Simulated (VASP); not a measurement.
# Al₂O₃: restarted molecular dynamics, 2 variants

Al₂O₃, C2/c (no. 15), 10 atoms in the cell. PBE, molecular dynamics; PAW potentials Al, O (PBE set).

| Restart from | Temperature at the end (K) | The same without a restart (K) | Potential energy at the end (eV/atom) | The same without a restart (eV/atom) | Electronic steps in the first step after the restart | Time (s) |
|---|---|---|---|---|---|---|
| CONTCAR with velocities, WAVECAR read | 840.0 | 840.0 | -7.24468 | -7.24467 | 6 | 153 |
| CONTCAR with velocities, no WAVECAR | 840.0 | 840.0 | -7.24468 | -7.24467 | 16 | 162 |

Limits: 60 fs of 10 atoms are too short for converged averages; the cell is only 4.7 Å across, so each atom moves in step with near copies of itself.

## Input of the first row

INCAR.step1:
```
SYSTEM = Al2O3
  GGA = PE
  PREC = Normal
  ENCUT = 400
  EDIFF = 1E-6
  NELMIN = 4
  NELM = 60
  ALGO = Normal
  LREAL = Auto
  LASPH = .True.
  ISMEAR = 0
  SIGMA = 0.05
  ISYM = 0
  LWAVE = .True.
  LCHARG = .False.
  IBRION = 0
  NSW = 30
  POTIM = 1.0
  TEBEG = 1000
  ISIF = 2
  RANDOM_SEED = 749172 0 0
  MDALGO = 2
  SMASS = 0
  KPAR = 2
```

INCAR.step2, as INCAR.step1 but for:
```
- LWAVE = .True.
+ LWAVE = .False.
```

KPOINTS:
```
k-points
0
Monkhorst-Pack
  2 2 2
```

POSCAR.step1:
```
Al2O3
1.0
    4.4334771845     -2.8698963189      0.0000000000
    4.4334771845      2.8698963189      0.0000000000
   -2.1885524425      0.0000000000      4.6578565670
Al O
4 6
Direct
    0.7420240000      0.9272510000      0.4189570000
    0.2579760000      0.0727490000      0.5810430000
    0.9272510000      0.7420240000      0.9189570000
    0.0727490000      0.2579760000      0.0810430000
    0.3926860000      0.1806220000      0.3549530000
    0.9573580000      0.0426420000      0.2500000000
    0.8193780000      0.6073140000      0.1450470000
    0.6073140000      0.8193780000      0.6450470000
    0.0426420000      0.9573580000      0.7500000000
    0.1806220000      0.3926860000      0.8549530000
```

Commands (each step's output is kept before the next begins):
```
cat potpaw_PBE.64/Al/POTCAR potpaw_PBE.64/O/POTCAR > POTCAR
cp INCAR.step1 INCAR
cp POSCAR.step1 POSCAR
mpirun -np 2 vasp_std > vasp.out
cp CONTCAR POSCAR
cp INCAR.step2 INCAR
mpirun -np 2 vasp_std > vasp.out
```

Changes of the last row against the first:
```
(step 1)
- LWAVE = True
+ LWAVE = False
```

VASP 6.6.1 took 153 s on 2 cores (AMD EPYC 7R13 (Zen 3)), a shared host.
